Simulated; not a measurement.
MgSe: what changed settings do

The reference input for the program (plane-wave DFT with PAW):

```yaml
crystal:
  lattice:
    - [0.0, 2.9689276942, 2.9689276942]
    - [2.9689276942, 0.0, 2.9689276942]
    - [2.9689276942, 2.9689276942, 0.0]
  atoms:
    - { symbol: Mg, position: [0.0, 0.0, 0.0] }
    - { symbol: Se, position: [0.25, 0.25, 0.25] }
basis:
  ecutwfc: 420
kpoints:
  mp_grid: { grid: [4, 4, 4] }
hamiltonian:
  xc: pbe
scf:
  occupations: { method: gaussian, width: 0.1 }
output:
  forces: true
  stress: true
  eigenvalues: true
```

Command:

```bash
dft run input.yaml --threads 1 --pin off --max-ram 1331MiB --backend cpu --events-out ev --progress --plain --runs-dir out
```

The run converges in 7 SCF iterations on 8 irreducible k-points: pressure 1.48 GPa, gap on the sampled k-points 2.66 eV.

Settings here are deliberately varied, not converged. Each trial's input is given as a difference from the reference's; energies are extrapolated to zero smearing where there is one, and pressure is positive in compression. Charged cells sit in a uniform background, and their pressures hang on that convention.

Trial 1 (origin moved):

```diff
 crystal:
   atoms:
-    - { symbol: Mg, position: [0.0, 0.0, 0.0] }
-    - { symbol: Se, position: [0.25, 0.25, 0.25] }
+    - { symbol: Mg, position: [0.956, 0.17, 0.917] }
+    - { symbol: Se, position: [1.206, 0.42, 1.167] }
+total_charge: -1
 basis:
-  ecutwfc: 420
+  ecutwfc: 320
 hamiltonian:
-  xc: pbe
+  xc: lda
 scf:
-  occupations: { method: gaussian, width: 0.1 }
+  occupations: { method: fixed }
+  algorithm: direct_min
+  max_iter: 99
```

What does the program give?

The program refuses the input:

```text
Error: inconsistent input (scf.occupations.method, magnetization): a σ = 0 step fill (method: fixed, or a smearing width below the step floor) cannot realise an odd electron count (27) without a locked total moment — the per-k integer fill puts the same N_el/2 bands in each spin channel …
```

Next try, with these keys changed back:

```diff
 scf:
-  occupations: { method: fixed }
+  occupations: { method: gaussian, width: 0.1 }
```

The run converges in 6 SCF iterations on 8 irreducible k-points: pressure -0.34 GPa (with the neutralising background of the charged cell), no gap. It warns that the cutoff lies under the recommended one, 420 eV for these potentials.

Trial 2 (volume scaled):

```diff
 crystal:
   lattice:
-    - [0.0, 2.9689276942, 2.9689276942]
-    - [2.9689276942, 0.0, 2.9689276942]
-    - [2.9689276942, 2.9689276942, 0.0]
+    - [0.0, 2.9639712114, 2.9639712114]
+    - [2.9639712114, 0.0, 2.9639712114]
+    - [2.9639712114, 2.9639712114, 0.0]
-basis:
-  ecutwfc: 420
+basis: {}
 kpoints:
-  mp_grid: { grid: [4, 4, 4] }
+  mp_grid: { grid: [2, 2, 2] }
 scf:
-  occupations: { method: gaussian, width: 0.1 }
+  occupations: { method: gaussian, width: "0.005 Ry" }
```

How does this run end?

The run converges in 6 SCF iterations on 3 irreducible k-points: energy 415 meV per atom above the reference, pressure 4.84 GPa, gap on the sampled k-points 2.60 eV.

Trial 3 (volume scaled):

```diff
 crystal:
   lattice:
-    - [0.0, 2.9689276942, 2.9689276942]
-    - [2.9689276942, 0.0, 2.9689276942]
-    - [2.9689276942, 2.9689276942, 0.0]
+    - [0.0, 2.8418391, 2.8418391]
+    - [2.8418391, 0.0, 2.8418391]
+    - [2.8418391, 2.8418391, 0.0]
 scf:
+  convergence: { dr2_threshold: "1e-10 eV" }
```

What does the program give?

The run converges in 7 SCF iterations on 8 irreducible k-points: energy 108 meV per atom above the reference, pressure 10.15 GPa, gap on the sampled k-points 3.26 eV.

Trial 4:

```diff
 basis:
-  ecutwfc: 420
+  ecutwfc: 500
 hamiltonian:
-  xc: pbe
+  xc: r2scan
 scf:
+  convergence: { dr2_threshold: "1e-4 eV" }
```

What happens?

The run converges in 6 SCF iterations on 8 irreducible k-points: pressure 0.33 GPa, gap on the sampled k-points 3.35 eV. It warns that the SCF threshold is loose for the forces; that the SCF threshold is loose for the stress.

Trial 5 (origin moved):

```diff
 crystal:
   atoms:
-    - { symbol: Mg, position: [0.0, 0.0, 0.0] }
-    - { symbol: Se, position: [0.25, 0.25, 0.25] }
+    - { symbol: Mg, position: [0.295, 0.673, 0.169] }
+    - { symbol: Se, position: [0.545, 0.923, 0.419], spin: 1.0 }
 hamiltonian:
+  dispersion: d3bjatm
 scf:
+  lower_state_search: "off"
+  n_extra_bands: 1
 output:
+  populations: true
+magnetization:
+  spin_polarized: true
```

What does the program give?

The run converges in 13 SCF iterations on 8 irreducible k-points: pressure -0.31 GPa, gap on the sampled k-points 2.66 eV, cell moment 0.00 μB. It warns that the bands leave little room for a larger moment; that the starting moments were lost.

Trial 6 (volume scaled):

```diff
 crystal:
   lattice:
-    - [0.0, 2.9689276942, 2.9689276942]
-    - [2.9689276942, 0.0, 2.9689276942]
-    - [2.9689276942, 2.9689276942, 0.0]
+    - [0.0, 2.7188590533, 2.7188590533]
+    - [2.7188590533, 0.0, 2.7188590533]
+    - [2.7188590533, 2.7188590533, 0.0]
 basis:
+  xc_grid: 1
 kpoints:
-  mp_grid: { grid: [4, 4, 4] }
+  mp_grid: { grid: [3, 1, 2] }
 hamiltonian:
-  xc: pbe
+  xc: pbesol
 scf:
-  occupations: { method: gaussian, width: 0.1 }
+  occupations: { method: cold, width: 0.22 }
+  max_iter: 80
+  convergence: { dr2_threshold: "1e-7 eV" }
 output:
+  dos: { projected: true }
```

How does this run end?

The run converges in 6 SCF iterations on 4 irreducible k-points: pressure 29.58 GPa, largest force 0.469 eV/Å, gap on the sampled k-points 3.64 eV. It warns that the SCF threshold is loose for the stress; that the mesh lowers the symmetry.

Trial 7:

```diff
 basis:
-  ecutwfc: 420
+  ecutwfc: 610
 scf:
-  occupations: { method: gaussian, width: 0.1 }
+  occupations: { method: fixed }
+  lower_state_search: "off"
```

How does this run end?

The run converges in 6 SCF iterations on 8 irreducible k-points: energy 0.31 meV per atom below the reference, pressure 1.48 GPa, gap on the sampled k-points 2.66 eV.

Trial 8:

```diff
 basis:
-  ecutwfc: 420
+  ecutwfc: "24 Ry"
 kpoints:
-  mp_grid: { grid: [4, 4, 4] }
+  mp_grid: { kspacing: 0.42 }
 scf:
-  occupations: { method: gaussian, width: 0.1 }
+  occupations: { method: methfessel_paxton, width: 0.24 }
```

What does the program give?

The run converges in 6 SCF iterations on 10 irreducible k-points: energy 3.93 meV per atom below the reference, pressure 1.40 GPa, gap on the sampled k-points 2.66 eV. It warns that the cutoff lies under the recommended one, 420 eV for these potentials.

Trial 9:

```diff
 hamiltonian:
-  xc: pbe
+  xc: revpbe
 scf:
-  occupations: { method: gaussian, width: 0.1 }
+  occupations: { method: fixed }
+  n_extra_bands: 20
 output:
+  populations: true
```

How does this run end?

The run converges in 6 SCF iterations on 8 irreducible k-points: pressure 2.66 GPa, gap on the sampled k-points 2.82 eV.

Trial 10 (volume scaled):

```diff
 crystal:
   lattice:
-    - [0.0, 2.9689276942, 2.9689276942]
-    - [2.9689276942, 0.0, 2.9689276942]
-    - [2.9689276942, 2.9689276942, 0.0]
+    - [0.0, 2.8189727371, 2.8189727371]
+    - [2.8189727371, 0.0, 2.8189727371]
+    - [2.8189727371, 2.8189727371, 0.0]
 basis:
-  ecutwfc: 420
+  precision: f64
 kpoints:
-  mp_grid: { grid: [4, 4, 4] }
+  mp_grid: { grid: [2, 2, 1] }
 hamiltonian:
-  xc: pbe
+  xc: blyp
 scf:
-  occupations: { method: gaussian, width: 0.1 }
+  occupations: { method: tetrahedron }
+  n_extra_bands: 2
+  eigensolver: { real_solve: false }
+  max_iter: 100
```

What does the program give?

The run converges in 6 SCF iterations on 3 irreducible k-points: pressure 21.80 GPa, largest force 0.209 eV/Å, gap on the sampled k-points 3.10 eV. It warns that the printed bands weren't solved further after the SCF; that the mesh lowers the symmetry; that forces and stress under tetrahedra may miss the energy's slope. Forces of BLYP on these PAW sets can be off by 10 %.

Wall-clock times with 2 atoms in the input, where recorded: BLYP single point, 2 s; PBEsol single point, 2.1 s; PBE single point (5 runs), 2.1 to 3.3 s each; revPBE single point, 3.6 s; LDA single point, 4.5 s; r2SCAN single point, 5.7 s; PBE+D3(BJ)+ATM single point, 7 s. They ran on one thread (processor not recorded). Each time covers all that its run computed. The program was a development build.
